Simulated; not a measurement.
FeO:

```
CELL_PARAMETERS angstrom
-1.60210 1.60210 2.08339
1.60210 -1.60210 2.08339
1.60210 1.60210 -2.08339
ATOMIC_POSITIONS crystal
Fe 0.00000 0.00000 0.00000
O 0.50000 0.50000 0.00000
```

The cell comes from a database or a generator and needn't be the stable form of this composition.

Base run:

```yaml
Program: an electronic-structure code
Functional: PBE
Potentials_or_basis: built-in PAW
Cutoff: "420 eV (not typed: the program's choice for these potentials)"
k_mesh: 12 × 12 × 12
Occupations: fermi-dirac, width 0.05 eV
Spin: no spin polarisation
```

Its results: band gap on the k mesh none (metal or under the smearing width); pressure -29.8 GPa.

Question: The run is repeated on the same cell with these changes: spin from no spin polarisation to collinear spin, random start. What comes out?

Answer: Band gap on the k mesh none (metal or under the smearing width); pressure -8.7 GPa; net moment -4.00 μB per cell; site moments Fe -3.40; O -0.31 μB.

Caveats: semilocal functionals often make such compounds metallic where correlation or magnetic order opens a gap, which also shifts bond lengths; the pressure on the cell as given is tens of GPa (some runs); a cell with one magnetic atom can't hold antiferromagnetic order, which such compounds often take (some runs).

Cost: of two timed runs behind this (PBE single point; inputs of 2 atoms), the shorter took 1.7 s of wall time and the longer 6.3 s, on 2 threads of Arm Neoverse V1. Launch command: `dft run input.yaml --threads 2 --pin off --max-ram 5632MiB --backend cpu --events-out ev --progress --plain --runs-dir out`. The hosts were shared, so the times are rough. The program was a development build.
